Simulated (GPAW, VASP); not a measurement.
Given: the input of a run of GPAW 26.7.0 (ASE script) on InRh. 

The input run.py:

```python
from ase.dft.bandgap import bandgap
from ase.io import read, write
from ase.units import GPa
from gpaw import GPAW, PW

atoms = read('POSCAR')

calc = GPAW(mode=PW(600),
            xc='LDA',
            kpts={'size': (8, 8, 8), 'gamma': True},
            occupations={'name': 'methfessel-paxton', 'order': 0, 'width': 0.1},
            nbands=25,
            convergence={'density': 1e-05, 'energy': 1e-05},
            maxiter=150,
            txt='gpaw.txt')
atoms.calc = calc
energy = atoms.get_potential_energy()
forces = atoms.get_forces()
stress = atoms.get_stress()
calc.write('gs.gpw')
write('result.traj', atoms)
print(f'Energy: {energy:.6f} eV')
print('Forces (eV/A):')
print(forces.round(4))
print('Stress (GPa):', (stress / GPa).round(3))
print('Fermi level:', round(calc.get_fermi_level(), 4), 'eV')
print(f'Gap: {bandgap(calc)[0]:.4f} eV, direct: {bandgap(calc, direct=True)[0]:.4f} eV')
```

The input POSCAR:

```
InRh
1.0
    3.1960000000      0.0000000000      0.0000000000
    0.0000000000      3.1960000000      0.0000000000
    0.0000000000      0.0000000000      3.1960000000
In Rh
1 1
Direct
    0.5000000000      0.5000000000      0.5000000000
    0.0000000000      0.0000000000      0.0000000000
```

Potentials or basis: the program's PAW data sets (release 1.2.1) made for this functional, pw.

The run is started by

```sh
$ OMP_NUM_THREADS=1 python run.py
```

**Question.** Set up the same calculation for VASP 6.6.1. Potentials or basis there: LDA PAW files In_d, Rh_pv, release 54, 520 eV.

**Answer.** As run (cutoffs and basis follow the program's own potentials, and thresholds, step limits or extra output files can differ):

Contents of INCAR:

```
ALGO     = Normal         # electronic algorithm
EDIFF    = 1E-6           # SCF threshold, eV
ENCUT    = 520            # plane-wave cutoff, eV
GGA      = CA             # functional
ISIF     = 2              # what is computed and relaxed
ISMEAR   = 0              # smearing method
LASPH    = True           # aspherical terms in the spheres
LCHARG   = True           # write CHGCAR
LELF     = True           # ELF
LREAL    = False          # projectors in reciprocal space
LVHAR    = True         
LWAVE    = False          # write WAVECAR
NBANDS   = 21             # bands
NELM     = 80             # most SCF steps
PREC     = Accurate       # precision mode
SIGMA    = 0.1            # smearing width, eV
```

The input KPOINTS:

```
k-points
0
Gamma
  8 8 8
```

POSCAR

```
InRh
1.0
    3.1960000000      0.0000000000      0.0000000000
    0.0000000000      3.1960000000      0.0000000000
    0.0000000000      0.0000000000      3.1960000000
In Rh
1 1
Cartesian
    1.5980000000      1.5980000000      1.5980000000
    0.0000000000      0.0000000000      0.0000000000
```

Potentials or basis: VASP PAW LDA potentials, release 54 (In_d, Rh_pv).

Run with:

```console
$ cat potpaw_LDA.54/In_d/POTCAR potpaw_LDA.54/Rh_pv/POTCAR > POTCAR
$ mpirun -np 1 vasp_std > vasp.out
```

Both were run:

|  | GPAW | VASP |
| --- | --- | --- |
| Pressure | -5.2 GPa | -5.3 GPa |

The two programs' LDA may be different fits to the electron gas.

Pressure is positive in compression.

Wall times: LDA single point in GPAW, 13 s on one thread of Intel Xeon Platinum 8488C (Sapphire Rapids). The hosts were shared with other jobs.
